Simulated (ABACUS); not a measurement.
Crystal: TiAu.

```
Au Ti
1.0
     3.25400    0.00000    0.00000
     0.00000    3.25400    0.00000
     0.00000    0.00000    3.25400
Au Ti
1 1
Direct
  0.00000 0.00000 0.00000
  0.50000 0.50000 0.50000
```

Measurements of this composition are mostly on another form, of space group No. 51.

| Item | Value |
| --- | --- |
| Program | ABACUS 3.10.1 |
| Task | single point |
| Functional | PBE |
| Potentials or basis | PseudoDojo NC SR 0.4.1 PBE standard |
| Cutoff | 1361 eV |
| Density cutoff | 5442 eV |
| Basis | DZP LCAO (the cutoffs set its grid) |
| k mesh | 8 × 8 × 8 |
| Occupations | fermi-dirac, width 0.05 eV |
| Spin | no spin polarisation |

On this cell: pressure 1.6 GPa; largest force zero by symmetry; band gap on the k mesh none (metal or under the smearing width).

The same run follows on a disturbed copy (atoms moved at random, drawn with an rms of 0.05 Å):

```
CELL_PARAMETERS angstrom
3.25400 0.00000 0.00000
0.00000 3.25400 0.00000
0.00000 0.00000 3.25400
ATOMIC_POSITIONS crystal
Au 0.00425 0.98622 0.00739
Ti 0.50773 0.50290 0.50176
```

What does the disturbed cell give?

The energy (extrapolated to zero smearing) moves by +2.5 meV/atom; pressure 1.8 GPa; largest force 0.173 eV/Å; band gap on the k mesh none (metal or under the smearing width).

Forces in eV/Å, atoms in the order of the input:
```
Au   0.034  0.160 -0.056
Ti  -0.034 -0.160  0.056
```

Stress tensor (GPa, compression positive):
```
 1.77  0.04 -0.01
 0.04  1.74 -0.06
-0.01 -0.06  1.78
```

Caveats: the atomic orbitals were generated for these runs and aren't a published set; the basis of atomic orbitals isn't converged, which shifts pressures, moduli and gaps.

Of two timed runs behind this (PBE single point; inputs of 2 atoms), the shorter took 2.8 s of wall time and the longer 6.8 s, on 4 MPI ranks of AMD EPYC 9R45 (Zen 5). Launch command: `OMP_NUM_THREADS=1 mpirun -np 4 abacus > log`. The hosts were shared, so the times are rough.
